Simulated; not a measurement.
**Nuclear-site quantities of InRh as the cell is scaled**

```
In Rh
1.0
     3.19600    0.00000    0.00000
     0.00000    3.19600    0.00000
     0.00000    0.00000    3.19600
In Rh
1 1
Direct
  0.50000 0.50000 0.50000
  0.00000 0.00000 0.00000
```

Atoms are numbered in the order listed.

The cell is COD entry 1539275, as deposited and not checked against the literature; nothing was relaxed.

Spin–orbit coupling is left out, though it moves levels of the heavy atoms by tenths of an eV or more.

All numbers below come from DFT, PBEsol, all-electron PAW with datasets made for the crystal, scalar-relativistic.

Sampling and basis: a Γ-centred 10×10×10 k mesh, Fermi–Dirac smearing of 0.03 eV, cutoff 260 eV (chosen by the program for this cell), no spin polarisation.

The contact density is the mean electron density over the nuclear volume; its changes follow the s electrons' response to bonding and compression. Changes below are taken from the unscaled cell, where it is 1.13127e+06 e/Å³ at In1, 788663 e/Å³ at Rh2.


```csv
V/V(cell),P (GPa),Δρ(0) In1 (e/Å³),Δρ(0) Rh2 (e/Å³)
0.9800,2.5,0.18,1.03
0.9900,0.7,0.08,?
1.0000,-1.1,0.00,0.00
1.0100,-2.7,-0.08,-0.52
1.0200,-4.2,-0.10,?
1.0400,-7.0,0.02,-2.00
1.0600,-9.5,?,-2.97
```

Question: Give the missing entry: row "1.0600", column "Δρ(0) In1 (e/Å³)".

Answer: 0.46.

Question: Give the missing entry: row "0.9900", column "Δρ(0) Rh2 (e/Å³)".

Answer: 0.51.

Question: Fill in "Δρ(0) Rh2 (e/Å³)" for the row "1.0200".

Answer: -1.02.

The datasets are made afresh for each cell, so very small changes are uncertain.

Timing: 7 timed runs behind this (inputs of 2 atoms) needed 13 to 31 s of wall time each (median 18 s), on one thread of Arm Neoverse V1 or Intel Xeon Platinum 8259CL (Skylake/Cascade Lake). Launch command: `dft run input.yaml --threads 1 --pin off --max-ram 3072MiB --backend cpu --events-out ev --progress --plain --runs-dir out`. The hosts were shared with other jobs. The program was a development build.
